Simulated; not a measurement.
# Which start gave this state of FeF3?

System: FeF3, a measured crystal structure (space group R-3c); the cell holds 8 atoms. Source: COD entry 1000476; the sample's temperature and pressure aren't taken into account, and it need not be the stable phase.

```
CELL_PARAMETERS angstrom
2.59709 1.49943 4.44498
-2.59709 1.49943 4.44498
0.00000 -2.99887 4.44498
ATOMIC_POSITIONS crystal
Fe 0.00000 0.00000 0.00000
Fe 0.50000 0.50000 0.50000
F 0.25000 0.83930 0.66070
F 0.66070 0.25000 0.83930
F 0.83930 0.66070 0.25000
F 0.75000 0.16070 0.33930
F 0.33930 0.75000 0.16070
F 0.16070 0.33930 0.75000
```

Atoms are numbered from 1 in the order listed.

Theory: DFT, PBE+U, PAW, plane waves, scalar-relativistic.

- Hubbard term (Dudarev form): U − J = 5.1 eV on Fe d, on Löwdin-orthonormalised all-electron atomic orbitals
- Plane-wave cutoff: 420 eV
- k-point mesh: 5×5×5 (Γ-centred)
- Occupations: Fermi–Dirac smearing, 0.05 eV

Moments by site are taken inside atomic spheres; the rest lies between them.

A static U favours moments and orbital order; the result depends on U and need not be the measured state.

In a plain SCF nothing is tried after convergence. Ends within 0.2 meV/atom and 0.1 μB count as one state.

One run gave this history:

```csv
iteration,Harris–Foulkes energy + 13827 (eV),largest residual (eV),M (μB),absolute moment (μB)
1,0.4241,3.14e+02,0.00,2.23
2,14.2430,2.47e+01,0.00,9.32
3,19.9066,2.60e+00,0.00,8.99
4,18.9892,3.85e-01,0.00,8.88
5,18.3749,2.07e-01,0.00,9.10
6,18.4246,2.49e-03,0.00,9.05
7,18.4206,5.58e-04,0.00,9.04
8,18.4202,2.32e-04,0.00,9.04
9,18.4202,1.28e-05,0.00,9.04
10,18.4202,7.13e-07,0.00,9.04
11,18.4202,4.95e-07,0.00,9.04
12,18.4202,4.00e-09,0.00,9.04
```

It ended antiferromagnetic, site moments Fe1 4.02, Fe2 -4.02 μB, total 0.00 μB per cell, a gap of 4.11 eV on the k-mesh.

Problem. These set-ups ended in different states. Which one gave the run above?
A. a moment on one site alone, plain SCF [Fe1 4.00 μB]
B. opposed moments +-, plain SCF [Fe1 4.00, Fe2 -4.00 μB]
C. parallel moments scaled by 0.03, plain SCF [Fe1 0.12, Fe2 0.12 μB]
D. parallel moments, plain SCF [Fe1 4.00, Fe2 4.00 μB]

Solution. B. The others ended as follows, with energies against this run: “parallel moments, plain SCF” ferromagnetic, +41.1 meV/atom; “parallel moments scaled by 0.03, plain SCF” ferromagnetic, +453 meV/atom; “a moment on one site alone, plain SCF” ferrimagnetic, +355 meV/atom.

Time and hardware: 4 timed runs behind this (inputs of 8 atoms) took 11 s to 1.8 min of wall time each, on 2 threads of Arm Neoverse V1. Launch command: `dft run input.yaml --threads 2 --pin off --max-ram 5120MiB --backend cpu --events-out ev --progress --plain --runs-dir out`. The hosts were shared, and the program was a development build.
